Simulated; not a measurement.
Computed with an electronic-structure code, DFT PBE, scalar-relativistic, plane waves, PAW. All cells share a 420 eV cutoff and Γ-centred k meshes spaced at most 0.3 Å⁻¹ (0.19 for metals, 2π included).

These are static lattice energies at zero pressure. Only the structures computed here compete, so a lower one can exist. For metals, differences of a few meV/atom aren't resolved. Spin–orbit coupling is left out. No run is spin-polarised.

(1) Order these relaxed structures of SbPd by energy, lowest first, with the energy over the lowest of them.
A.

```xyz
2
Lattice="1.9398 1.1199 3.2840 -1.9398 1.1199 3.2840 0.0000 -2.2399 3.2840" Properties=species:S:1:pos:R:3 pbc="T T T"
Sb    0.0000    0.0000    4.9260
Pd    0.0000    0.0000    0.0000
```

B.

```xyz
4
Lattice="4.1444 0.0000 0.0000 -2.0722 3.5892 0.0000 0.0000 0.0000 5.6827" Properties=species:S:1:pos:R:3 pbc="T T T"
Sb    0.0000    2.3928    1.4207
Sb    2.0722    1.1964    4.2620
Pd    0.0000    0.0000    0.0000
Pd    0.0000    0.0000    2.8413
```

Answers

(1) B (0 meV/atom), A (189 meV/atom).

Run times: 6 of the runs behind this (PBE cell relaxation) took 4.3 s to 4.1 min of wall time each (median 66 s), on 1 to 2 threads of various Arm Neoverse and Intel Xeon processors (where recorded). Some hosts were shared with other jobs. The program was a development build.
